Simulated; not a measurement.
# Sr$_{2}$NCl squeezed and stretched

A database entry relaxed whole under r2SCAN (R-3m):

```yaml
crystal:
  lattice:
    - [1.94438, 1.12259, 7.03444]
    - [-1.94438, 1.12259, 7.03444]
    - [0.00000, -2.24518, 7.03444]
  atoms:
    - { symbol: Sr, position: [0.23020, 0.23020, 0.23020] }
    - { symbol: Sr, position: [0.76980, 0.76980, 0.76980] }
    - { symbol: N, position: [0.50000, 0.50000, 0.50000] }
    - { symbol: Cl, position: [0.00000, 0.00000, 0.00000] }
```

The cell was scaled uniformly, its shape held, and the atoms relaxed at each volume with plane-wave PAW DFT (r2SCAN, 500 eV, 8×8×8 Γ-centred mesh, fermi-dirac occupations of width 0.020 eV; no spin, no spin-orbit coupling). One row is withheld.

```tsv
volume (Å³/atom)	energy over the lowest (meV/atom)	pressure (GPa)	gap over mesh and path (eV)
21.650	15.4	3.79	2.062
22.110	6.6	2.38	2.113
22.571	1.6	1.13	2.161
23.032	0.0	0.00	2.208
23.492	?	?	?
23.953	5.7	-1.91	2.292
24.413	12.4	-2.72	2.275
```

Question: Fit the pressures of the other rows to the third-order Birch-Murnaghan form.

Answer: With f = [(V₀/V)^(2/3) − 1]/2 and P = 3B₀f(1 + 2f)^(5/2)[1 + 3(B₀′ − 4)f/2], least squares gives V₀ = 23.03 Å³ an atom, B₀ = 53.2 GPa and B₀′ = 4.5; the rows miss the fit by less than 0.01 GPa. The slope of the energies differs from these pressures by less than 0.05 GPa.

Question: How does the gap move with volume?

Answer: It runs from 2.06 eV at the smallest volume to 2.28 eV at the largest, not along one parabola: a band edge changes its place in the zone on the way, so no one slope is given.

Question: What does the withheld row hold?

Answer: The fit gives -1.01 GPa at 23.492 Å³; the run gave -1.01 GPa and 1.5 meV an atom. Its gap is 2.251 eV.

Caveats: the shape of the cell was held, so B₀ is an upper bound where the axes differ in stiffness; 0 K, fixed nuclei; the symmetry was kept, and this need not be the phase that is stable at 0 K; one mesh for all volumes; r2SCAN gaps lie as a rule under measured ones; pressure is positive in compression.

Cost: 8 timed runs behind this (inputs of 4 atoms) needed 42 to 63 s of wall time each (median 58 s), on 2 threads of Intel Xeon Platinum 8259CL (Skylake/Cascade Lake). Launch command: `dft run input.yaml --threads 2 --pin off --max-ram 5632MiB --backend cpu --events-out ev --progress --plain --runs-dir out`. The hosts were shared with other jobs. The program was a development build.
